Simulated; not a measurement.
SiO2: the effect of functional

SiO2:

```xyz
6
Lattice="4.2332 0.0000 0.0000 0.0000 4.2332 0.0000 0.0000 0.0000 2.6935" Properties=species:S:1:pos:R:3 pbc="T T T"
Si    0.0000    0.0000    0.0000
Si    2.1166    2.1166    1.3467
O     3.4155    0.8177    1.3467
O     1.2989    1.2989    0.0000
O     0.8177    3.4155    1.3467
O     2.9343    2.9343    0.0000
```

The cell comes from a database or a generator and needn't be the stable form of this composition.

Alike in all runs:

* Program: an electronic-structure code
* Task: band structure
* Potentials or basis: all-electron LAPW, scalar-relativistic
* Basis error allowed: 0.002 eV/atom
* k mesh: 6 × 6 × 10
* Occupations: fermi-dirac, width 0.05 eV
* Spin: no spin polarisation

```tsv
functional	cutoff	gap on the mesh (eV)	pressure (GPa)	largest force (eV/Å)
PBEsol	412 eV (chosen from the basis error)	5.00	-6.7	0.05
LDA	413 eV (chosen from the basis error)	5.02	-13.9	0.14
r2SCAN	412 eV (chosen from the basis error)	5.98	-9.6	0.12
PBE	412 eV (chosen from the basis error)	?	?	?
```

Question: What does the run with functional PBE give?

Answer: gap on the mesh 5.04 eV; pressure -0.1 GPa; largest force 0.01 eV/Å.

Wall times with 6 atoms in the input: LDA band structure, 14 s; PBE band structure, 14 s; r2SCAN band structure, 15 s; PBEsol band structure, 18 s. They ran on 4 threads of AMD EPYC 7R43 (Zen 3). This isn't a like-for-like benchmark. The hosts were shared, so the times are rough. The program was a development build.
